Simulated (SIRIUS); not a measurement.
Crystal: K2S.

```
K S
1.0
     0.00000    3.70694    3.70694
     3.70694    0.00000    3.70694
     3.70694    3.70694    0.00000
K S
2 1
Direct
  0.25000 0.25000 0.25000
  0.75000 0.75000 0.75000
  0.00000 0.00000 0.00000
```

The cell is a database's computed one.

```yaml
Program: SIRIUS 7.12.0
Task: single point
Functional: PBE
Potentials_or_basis: all-electron FP-LAPW
Cutoff: 158 eV
Basis: apw+lo standard
k_mesh: 6 × 6 × 6
Occupations: fermi-dirac, width 0.05 eV
Spin: no spin polarisation
```

On this cell: largest force zero by symmetry; band gap on the k mesh 2.38 eV, indirect (least direct gap 2.57 eV).

The same run follows on a disturbed copy (atoms moved at random):

```
K S
1.0
     0.00000    3.70694    3.70694
     3.70694    0.00000    3.70694
     3.70694    3.70694    0.00000
K S
2 1
Direct
  0.25583 0.23884 0.25856
  0.74806 0.75261 0.75736
  0.99121 0.01335 0.00183
```

Q: What does the disturbed cell give?

A: The energy moves by +2.9 meV/atom; largest force 0.162 eV/Å; band gap on the k mesh 2.37 eV, indirect (least direct gap 2.55 eV).

Forces on the atoms (eV/Å):
```
K    0.090 -0.097  0.037
K   -0.005 -0.030  0.005
S   -0.087  0.130 -0.043
```

A k mesh can miss the band edges.

Cost: of two timed runs behind this (PBE single point; inputs of 3 atoms), the shorter took 65 s of wall time and the longer 5 min, on one thread of Arm Neoverse V2. The hosts were shared, so the times are rough.
